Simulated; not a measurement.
# LaTe3 (Cmcm): equation of state

An exercise on one series of results from a longer session: the logs are not shown, and one member is left open.

Computed with an electronic-structure code (DFT PBE, scalar-relativistic, plane waves, PAW, unless a step's input says otherwise).

1 further run of the same task is left out (set aside as unsound or not needed).

## The starting structure

The structure is orthorhombic, space group Cmcm (No. 63). Conventional cell: a = 4.438 Å, b = 27.878 Å, c = 4.438 Å, α = 90.00°, β = 90.00°, γ = 90.00°. La (site symmetry m2m) is surrounded by 9 Te at 3.28 to 3.42 Å. Te (site symmetry m2m) has 4 Te at 3.14 Å and 2 La at 3.42 Å as nearest neighbours. Te (site symmetry m2m) has 5 La at 3.28 to 3.37 Å as nearest neighbours.

Coordinates:

```
CELL_PARAMETERS angstrom
2.21888 -13.93894 0.00000
2.21888 13.93894 0.00000
0.00000 0.00000 4.43801
ATOMIC_POSITIONS crystal
La 0.17258 0.82742 0.75000
La 0.82742 0.17258 0.25000
Te 0.92084 0.07916 0.75000
Te 0.07916 0.92084 0.25000
Te 0.57920 0.42080 0.75000
Te 0.42080 0.57920 0.25000
Te 0.29357 0.70643 0.75000
Te 0.70643 0.29357 0.25000
```

An earlier run at PBE left this cell at 34.316 Å³/atom and 0.00 GPa (6×6×6 mesh).

Volume factors to run: 0.980, 1.020, 0.960, 1.040, 1.070, 1.100, 0.945.

The first run:

File input.yaml:

```yaml
crystal:
  lattice:
    - [2.2039844022, -13.845382708, 0.0]
    - [2.2039844022, 13.845382708, 0.0]
    - [0.0, 0.0, 4.4082212644]
  atoms:
    - { symbol: La, position: [0.1725799192, 0.8274200808, 0.75] }
    - { symbol: La, position: [0.8274200808, 0.1725799192, 0.25] }
    - { symbol: Te, position: [0.9208391858, 0.0791608142, 0.75] }
    - { symbol: Te, position: [0.0791608142, 0.9208391858, 0.25] }
    - { symbol: Te, position: [0.5792032751, 0.4207967249, 0.75] }
    - { symbol: Te, position: [0.4207967249, 0.5792032751, 0.25] }
    - { symbol: Te, position: [0.2935741301, 0.7064258699, 0.75] }
    - { symbol: Te, position: [0.7064258699, 0.2935741301, 0.25] }
basis:
  ecutwfc: 420
  ecutrho_ratio: 4
kpoints:
  mp_grid: { grid: [6, 6, 6] }
hamiltonian:
  xc: pbe
scf:
  occupations: { method: gaussian, width: 0.05 }
output:
  forces: true
  stress: true
  eigenvalues: true
relax:
  f_tol: 0.01
  max_steps: 40
  cell: { stress_tol: 0.1, fix: [volume] }
```

Launch:

```
$ dft run input.yaml --threads 4 --pin off --max-ram 8192MiB --backend cpu --events-out ev --progress --plain --runs-dir out
```

Among the steps run: Scaling the volume by 0.980; Scaling the volume by 1.020; Scaling the volume by 0.960; Volume × 1.040; At 1.070 of the relaxed volume; At 1.100 of the relaxed volume; Volume × 0.945.

One table of the session follows, with a row left open; its other results are not shown here.

It belongs to the step «Energy and pressure against volume». 

| volume (Å³/atom) | energy (meV/atom) | pressure (GPa) |
| --- | --- | --- |
| 32.428 | 4.42 | 1.00 |
| 32.943 | ? | ? |
| 33.629 | 0.38 | 0.20 |
| 34.316 | 0.00 | 0.00 |
| 35.002 | 0.17 | -0.07 |
| 35.688 | 0.50 | -0.08 |
| 36.718 | 0.98 | -0.07 |
| 37.747 | 1.38 | -0.06 |

Estimate the missing values for volume (Å³/atom) = 32.943.

Worked estimate for «energy (meV/atom)». A straight line through the neighbours (32.428, 4.42) and (33.629, 0.38) gives 4.42 + (0.38 − 4.42) × (32.943 − 32.428) / (33.629 − 32.428) = 2.69; a parabola fitted to 3 rows on both sides gives 2.16.

**Answer.** energy (meV/atom): 1.96; pressure (GPa): 0.59. In «energy (meV/atom)» the line misses by +0.73 and the parabola by +0.20.

Wall-clock times with 8 atoms in the input, where recorded: PBE fixed-volume relaxation (7 runs), 57 to 86 s each; PBE single point, 77 s. They ran on 4 threads of AMD EPYC 7R43 (Zen 3). Each time covers all that its run computed. The hosts were shared, so the times are rough. The program was a development build.
